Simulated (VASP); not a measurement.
# GaP (P6_3mc) in VASP: a series of runs

One crystal, GaP, is run at these levels: PBE; tasks: single point.

Everything below comes from runs of VASP 6.6.1. Logs are shortened: lines on timing, memory, paths and dates and some standing lists are left out, and cuts for length are marked.

**1. The cell of the first run**

It takes space group P6_3mc (No. 186, hexagonal). Conventional cell: a = 3.881 Å, b = 3.881 Å, c = 6.394 Å, α = 90.00°, β = 90.00°, γ = 120.00°. Ga (site symmetry 3m) is surrounded by 4 P at 2.37 to 2.39 Å. P (site symmetry 3m) is surrounded by 4 Ga at 2.37 to 2.39 Å.

Measurements of this composition are mostly on another form, of space group No. 216.

**2. Single point, PBE (all Ga atoms moved +0.025 Å, as atom 1 along Cartesian [0 0 1])**

The input, INCAR:

```
SYSTEM = GaP
PREC = Accurate
ENCUT = 520
EDIFF = 1E-6
ISMEAR = 0
SIGMA = 0.05
LREAL = .False.
LASPH = .True.
NELM = 100
ALGO = Normal
ISIF = 2
LWAVE = .False.
LCHARG = .True.
GGA = PE
LELF = .True.
LVHAR = .True.
NBANDS = 26
```

The input, KPOINTS:

```
Automatic mesh
0
Gamma
  9 9 4
  0 0 0
```

The input, POSCAR:

```
GaP
1.0
    3.8811120725      0.0000000000      0.0000000000
   -1.9405560363      3.3611416497      0.0000000000
    0.0000000000      0.0000000000      6.3936801415
Ga P
2 2
Direct
    0.6666666667      0.3333333333      0.5038604087
    0.3333333333      0.6666666667      1.0038604087
    0.6666666667      0.3333333333      0.8740497024
    0.3333333333      0.6666666667      0.3740497024
```

Potentials or basis: VASP PAW PBE potentials, release 64 (Ga_d, P).

Run with:

```console
cat potpaw_PBE.64/Ga_d/POTCAR potpaw_PBE.64/P/POTCAR > POTCAR
mpirun -np 1 vasp_std > vasp.out
```

OUTCAR:

```text
SYSTEM = GaP
   PREC = Accurate
   ENCUT = 520
   EDIFF = 1E-6
   ISMEAR = 0
   LREAL = .False.
   LASPH = .True.
   NELM = 100
   ISIF = 2
   GGA = PE

 ion  position               nearest neighbor table
   1  0.667  0.333  0.504-   3 2.37   4 2.39   4 2.39   4 2.39
   2  0.333  0.667  0.004-   4 2.37   3 2.39   3 2.39   3 2.39
   3  0.667  0.333  0.874-   1 2.37   2 2.39   2 2.39   2 2.39
   4  0.333  0.667  0.374-   2 2.37   1 2.39   1 2.39   1 2.39

  LATTYP: Found a hexagonal cell.
 ALAT       =     3.8811120725
 C/A-ratio  =     1.6473835391

  Lattice vectors:

 A1 = (   3.8811120725,   0.0000000000,   0.0000000000)
 A2 = (  -1.9405560363,   3.3611416497,   0.0000000000)
 A3 = (   0.0000000000,   0.0000000000,   6.3936801415)

Analysis of symmetry for initial positions (statically):
=====================================================================
 Subroutine PRICEL returns:
 Original cell was already a primitive cell.

 Routine SETGRP: Setting up the symmetry group for a
 hexagonal supercell.

 Subroutine GETGRP returns: Found 12 space group operations
 (whereof  6 operations were pure point group operations)
 out of a pool of 24 trial point group operations.

The static configuration has the point symmetry C_3v.
 The point group associated with its full space group is C_6v.

Analysis of symmetry for dynamics (positions and initial velocities):
=====================================================================
 Subroutine PRICEL returns:
 Original cell was already a primitive cell.

 Routine SETGRP: Setting up the symmetry group for a
 hexagonal supercell.

 Subroutine GETGRP returns: Found 12 space group operations
 (whereof  6 operations were pure point group operations)
 out of a pool of 24 trial point group operations.

The dynamic configuration has the point symmetry C_3v.
 The point group associated with its full space group is C_6v.

 Subroutine INISYM returns: Found 12 space group operations
 (whereof  6 operations are pure point group operations),
 and found     1 'primitive' translations

----------------------------------------------------------------------------------------

                                     Primitive cell

  volume of cell :      83.4053

  direct lattice vectors                    reciprocal lattice vectors
     3.881112073  0.000000000  0.000000000     0.257658110  0.148758979  0.000000000
    -1.940556036  3.361141650  0.000000000     0.000000000  0.297517958  0.000000000
     0.000000000  0.000000000  6.393680141     0.000000000  0.000000000  0.156404446

  length of vectors
     3.881112073  3.881112073  6.393680141     0.297517958  0.297517958  0.156404446

  position of ions in fractional coordinates (direct lattice)
     0.666666667  0.333333333  0.503860409
     0.333333333  0.666666667  0.003860409
     0.666666667  0.333333333  0.874049702
     0.333333333  0.666666667  0.374049702

  ion indices of the primitive-cell ions
   primitive index   ion index
                 1           1
                 2           2
                 3           3
                 4           4

----------------------------------------------------------------------------------------

 KPOINTS: Automatic mesh

Automatic generation of k-mesh.
 Grid dimensions read from file:
 generate k-points for:    9    9    4

 Generating k-lattice:

  Cartesian coordinates                     Fractional coordinates (reciprocal lattice)
     0.028628679  0.016528775  0.000000000     0.111111111 -0.000000000  0.000000000
     0.000000000  0.033057551  0.000000000     0.000000000  0.111111111  0.000000000
     0.000000000  0.000000000  0.039101111     0.000000000  0.000000000  0.250000000

  Length of vectors
     0.033057551  0.033057551  0.039101111

  Shift w.r.t. Gamma in fractional coordinates (k-lattice)
     0.000000000  0.000000000  0.000000000

 Subroutine IBZKPT returns following result:
 ===========================================

 Found     36 irreducible k-points:

 Following reciprocal coordinates:
            Coordinates               Weight
  0.000000  0.000000  0.000000      1.000000
  0.111111 -0.000000  0.000000      6.000000
  0.222222  0.000000  0.000000      6.000000
  0.333333  0.000000  0.000000      6.000000
  0.444444  0.000000  0.000000      6.000000
  0.111111  0.111111  0.000000      6.000000
[... 16 lines left out ...]
  0.333333  0.222222  0.250000     24.000000
  0.333333  0.333333  0.250000      4.000000
 [... further k-points ...]
   k-points           NKPTS =     36   k-points in BZ     NKDIM =     36   number of bands    NBANDS=     26
   number of dos      NEDOS =    301   number of ions     NIONS =      4
   total plane-waves  NPLWV =  43200
   dimension x,y,z NGX =    30 NGY =   30 NGZ =   48
   dimension x,y,z NGXF=    60 NGYF=   60 NGZF=   96
   ions per type =               2   2
   NGX,Y,Z   is equivalent  to a cutoff of  12.85, 12.85, 12.48 a.u.
   NGXF,Y,Z  is equivalent  to a cutoff of  25.70, 25.70, 24.96 a.u.
 SYSTEM =  GaP
   PREC   = accura    normal or accurate (medium, high low for compatibility)
   ISTART =      0    job   : 0-new  1-cont  2-samecut
   ICHARG =      2    charge: 1-file 2-atom 10-const
   ISPIN  =      1    spin polarized calculation?
   LNONCOLLINEAR =      F non collinear calculations
   LSORBIT =      F    spin-orbit coupling
   LASPH  =      T    aspherical Exc in radial PAW
   ENCUT  =  520.0 eV  38.22 Ry    6.18 a.u.   7.22  7.22 11.89*2*pi/ulx,y,z
   NELM   =    100;   NELMIN=  2; NELMDL= -5     # of ELM steps
   EDIFF  = 0.1E-05   stopping-criterion for ELM
   LREAL  =      F    real-space projection
   EDIFFG = 0.1E-04   stopping-criterion for IOM
   NSW    =      0    number of steps for IOM
   IBRION =     -1    ionic relax: 0-MD 1-quasi-New 2-CG
   NFREE  =      0    steps in history (QN), initial steepest desc. (CG)
   ISIF   =      2    stress and relaxation
   ISYM   =      2    0-nonsym 1-usesym 2-fastsym
   POTIM  = 0.5000    time-step for ionic-motion
   TEBEG  =    0.0;   TEEND  =   0.0 temperature during run
   PSTRESS=    0.0 pullay stress
   NELECT =      36.0000    total number of electrons
   NUPDOWN=      -1.0000    fix difference up-down
   EMIN   =  10.00;   EMAX   =-10.00  energy-range for DOS
   EFERMI =   0.00;   METHOD = LEGACY
   ISMEAR =     0;   SIGMA  =   0.05  broadening in eV -4-tet -1-fermi 0-gaus
   EFERMI_NEDOS =   21; number of points for ismear=-14 and -15
   IALGO  =     38    algorithm
   IMIX   =      4    mixing-type and parameters
     AMIX     =   0.40;   BMIX     =  1.00
     AMIX_MAG =   1.60;   BMIX_MAG =  1.00
  volume/ion in A,a.u.               =      20.85       140.71
  Fermi-wavevector in a.u.,A,eV,Ry     =   1.237213  2.337993 20.826373  1.530695
  Thomas-Fermi vector in A             =   2.371789
   LORBIT       =      0    0 simple, 1 ext, 2 COOP (PROOUT), +10 PAW based schemes
   GGA     = PE    functional components
   LHFCALC =     F    Hartree Fock is set to
   AEXX    =    0.0000 exact exchange contribution
   IVDW    =     0    specifies the selected vdW correction
   LEPSILON=     F    determine dielectric tensor
   LRPA    =     F    only Hartree local field effects (RPA)
 non-spin polarized calculation
 Gauss-broadening in eV      SIGMA  =   0.05
  energy-cutoff  :      520.00
  volume of cell :       83.41
 maximum number of plane-waves:      2265
 NGX is ok and might be reduce to    30
   NGX = 15   NGY = 15   NGZ = 23

 number of electron      36.0000004 magnetization

 Free energy of the ion-electron system (eV)
  ---------------------------------------------------
  ext. energy  EPLUGINS =         0.00000000
  ---------------------------------------------------
  free energy    TOTEN  =       -18.21194309 eV

  energy without entropy =      -18.21194309  energy(sigma->0) =      -18.21194309

 E-fermi :   4.7095     XC(G=0):  -9.6943

 val. band max:        4.4856383098   @ k =   0.0000   0.0000   0.0000
 cond. band min:       5.7869082912   @ k =   0.0000   0.0000   0.0000
 fundamental gap:      1.3012699814
 Fermi energy:         4.7094610665

 k-point     1 :       0.0000    0.0000    0.0000
  band No.  band energies     occupation
      1     -10.2297      2.00000
      2     -10.1596      2.00000
      3     -10.1501      2.00000
      4     -10.1501      2.00000
      5     -10.1365      2.00000
      6     -10.1365      2.00000
[... 18 lines left out ...]
     25       9.9748      0.00000
     26      12.3429      0.00000

 k-point     2 :       0.1111   -0.0000    0.0000
  band No.  band energies     occupation
      1     -10.2329      2.00000
      2     -10.1629      2.00000
      3     -10.1537      2.00000
      4     -10.1467      2.00000
      5     -10.1330      2.00000
      6     -10.1322      2.00000
[... 18 lines left out ...]
     25      10.4468      0.00000
     26      11.4753      0.00000

 k-point     3 :       0.2222    0.0000    0.0000
  band No.  band energies     occupation
      1     -10.2415      2.00000
      2     -10.1861      2.00000
      3     -10.1472      2.00000
      4     -10.1394      2.00000
      5     -10.1233      2.00000
      6     -10.1216      2.00000
[... 18 lines left out ...]
     25      11.1444      0.00000
     26      11.6315      0.00000

 k-point     4 :       0.3333    0.0000    0.0000
  band No.  band energies     occupation
      1     -10.2515      2.00000
      2     -10.2117      2.00000
      3     -10.1398      2.00000
      4     -10.1334      2.00000
      5     -10.1117      2.00000
      6     -10.1105      2.00000
[... 18 lines left out ...]
     25      11.9312      0.00000
     26      12.9498      0.00000

 k-point     5 :       0.4444    0.0000    0.0000
  band No.  band energies     occupation
      1     -10.2576      2.00000
      2     -10.2280      2.00000
      3     -10.1354      2.00000
      4     -10.1308      2.00000
      5     -10.1039      2.00000
      6     -10.1038      2.00000
[... 18 lines left out ...]
     25      12.3999      0.00000
     26      13.9781      0.00000

 k-point     6 :       0.1111    0.1111    0.0000
  band No.  band energies     occupation
      1     -10.2385      2.00000
      2     -10.1789      2.00000
      3     -10.1489      2.00000
      4     -10.1418      2.00000
      5     -10.1267      2.00000
      6     -10.1250      2.00000
[... 427 lines left out ...]
 k-point    21 :       0.4444    0.1111    0.2500
  band No.  band energies     occupation
      1     -10.2513      2.00000
      2     -10.2342      2.00000
      3     -10.1304      2.00000
      4     -10.1272      2.00000
      5     -10.1125      2.00000
      6     -10.1070      2.00000
[... 18 lines left out ...]
     25      12.7432      0.00000
     26      13.6571      0.00000

 k-point    22 :       0.2222    0.2222    0.2500
  band No.  band energies     occupation
      1     -10.2450      2.00000
      2     -10.2240      2.00000
      3     -10.1320      2.00000
      4     -10.1301      2.00000
      5     -10.1154      2.00000
      6     -10.1123      2.00000
[... 18 lines left out ...]
     25      11.0230      0.00000
     26      12.2873      0.00000

 k-point    23 :       0.3333    0.2222    0.2500
  band No.  band energies     occupation
      1     -10.2462      2.00000
      2     -10.2344      2.00000
      3     -10.1316      2.00000
      4     -10.1236      2.00000
      5     -10.1136      2.00000
      6     -10.1096      2.00000
[... 18 lines left out ...]
     25      12.1256      0.00000
     26      12.4640      0.00000

 k-point    24 :       0.3333    0.3333    0.2500
  band No.  band energies     occupation
      1     -10.2408      2.00000
      2     -10.2408      2.00000
      3     -10.1326      2.00000
      4     -10.1162      2.00000
      5     -10.1162      2.00000
      6     -10.1106      2.00000
[... 18 lines left out ...]
     25      12.6204      0.00000
     26      12.6888      0.00000

 [... further k-points ...]
[... 5 lines left out ...]
  --------------------------------------------------------------------------------------
  -------------------------------------------------------------------------------------
  Total       -0.1867820     -0.1867820      0.3922551      0.0000000     -0.0000000      0.0000000
  in kB       -3.5879932     -3.5879932      7.5350355      0.0000000     -0.0000000      0.0000000
  external PRESSURE =       0.1196831 kB  Pullay stress =       0.0000000 kB

 VOLUME and BASIS-vectors are now :
 -----------------------------------------------------------------------------
  energy-cutoff  :      520.00
  volume of cell :       83.41
      direct lattice vectors                 reciprocal lattice vectors
     3.881112073  0.000000000  0.000000000     0.257658110  0.148758979  0.000000000
    -1.940556036  3.361141650  0.000000000     0.000000000  0.297517958  0.000000000
     0.000000000  0.000000000  6.393680141     0.000000000  0.000000000  0.156404446

 POSITION                                       TOTAL-FORCE (eV/Angst)
 -----------------------------------------------------------------------------------
      1.94056      1.12038      3.22152        -0.000000      0.000000     -0.239229
     -0.00000      2.24076      0.02468         0.000000     -0.000000     -0.239229
      1.94056      1.12038      5.58839        -0.000000     -0.000000      0.239229
     -0.00000      2.24076      2.39155        -0.000000      0.000000      0.239229
 -----------------------------------------------------------------------------------
    total drift:                               -0.000001     -0.000001     -0.000362

  FREE ENERGIE OF THE ION-ELECTRON SYSTEM (eV)
  ---------------------------------------------------
  free  energy   TOTEN  =       -18.2119430901 eV

  energy  without entropy=      -18.2119430901  energy(sigma->0) =      -18.21194309
```

It took 80 s on 1 thread of AMD EPYC 7R13 (Zen 3), shared host; peak memory 0.2 GiB.

What came out:

```
Free energy            : -18.2119 eV
Pressure               : 0.0 GPa
Largest force          : 0.239 eV/Å
Band gap on the k mesh : 1.30 eV, direct
```

Forces in eV/Å, atoms in the order of the input:
```
Ga   0.000  0.000 -0.239
Ga   0.000  0.000 -0.239
P    0.000  0.000  0.239
P    0.000  0.000  0.239
```

Stress tensor (GPa, compression positive):
```
-0.36  0.00  0.00
 0.00 -0.36  0.00
 0.00  0.00  0.75
```

Levels at points of the mesh, in eV from the valence-band top:
```
           k point  band 16  band 17  band 18  band 19  band 20  band 21
(0.00, 0.00, 0.00)    -0.29     0.00     0.00     1.30     1.55     3.62
(0.00, 0.00, 0.50)    -0.69    -0.69    -0.69     2.05     2.05     4.39
```

Caveat: an odd mesh through Γ misses points on the zone boundary, where band edges often lie.

(Continued in part 2 of 2.)
